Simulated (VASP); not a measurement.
# YSb: relaxation of cell and atoms with RPBE

YSb:

```
Y Sb
1.0
     0.00000    3.09500    3.09500
     3.09500    0.00000    3.09500
     3.09500    3.09500    0.00000
Y Sb
1 1
Direct
  0.50000 0.50000 0.50000
  0.00000 0.00000 0.00000
```

- Program: VASP 6.6.1
- Task: relaxation of cell and atoms
- Functional: RPBE
- Potentials or basis: VASP PAW PBE potentials, release 64 (Y_sv, Sb)
- Cutoff: 600 eV
- k mesh: 10 × 10 × 10
- Occupations: methfessel-paxton, width 0.1 eV
- Spin: no spin polarisation
- Further INCAR settings: ALGO = Normal; EDIFF = 1e-06; IBRION = 2; EDIFFG = -0.01; NSW = 90; ISIF = 3

```json
{
  "Relaxed volume": "30.71 Å³/atom",
  "Relaxed cell": "a = 4.429 Å, b = 4.429 Å, c = 4.429 Å, α = 60.00°, β = 60.00°, γ = 60.00°",
  "Space group after relaxing (to 0.05 Å)": "Fm-3m (No. 225)",
  "Energy gained by relaxing": "6.7 meV/atom",
  "Ionic steps": "3",
  "Pressure after relaxing": "0.0 GPa",
  "Band gap on the k mesh": "none (metal or under the smearing width)"
}
```

The path:
```csv
step,energy change (eV),largest force (eV/Å),pressure (GPa),volume (Å³)
1,0.0000,0.0000,2.09,59.29
2,-0.0092,0.0000,-1.07,62.67
3,-0.0134,0.0000,0.01,61.42
```

Final structure:
```yaml
crystal:
  lattice:
    - [0.00000, 3.13157, 3.13157]
    - [3.13157, 0.00000, 3.13157]
    - [3.13157, 3.13157, 0.00000]
  atoms:
    - { symbol: Y, position: [0.50000, 0.50000, 0.50000] }
    - { symbol: Sb, position: [0.00000, 0.00000, 0.00000] }
```

Levels at points of the mesh, in eV from the Fermi level:
```csv
k point,band 5,band 6,band 7,band 8,band 9,band 10,band 11,band 12
"(0.00, 0.00, 0.00)",-9.78,0.58,0.58,0.58,1.04,1.04,1.04,1.54
"(0.50, 0.00, 0.00)",-8.42,-4.15,-1.81,-1.81,2.74,2.74,2.98,3.21
"(0.50, 0.50, 0.00)",-8.67,-2.94,-0.85,-0.85,-0.43,2.32,2.69,3.37
```

Run time: 89 s on 1 thread of Intel(R) Xeon(R) Platinum 8375C CPU @ 2.90GHz (Ice Lake), on a shared host, peak memory 0.26 GiB.

Caveat: the PAW data sets were made with another functional, which shifts forces and pressure a little. Zero-point motion and thermal expansion aren't in these numbers.
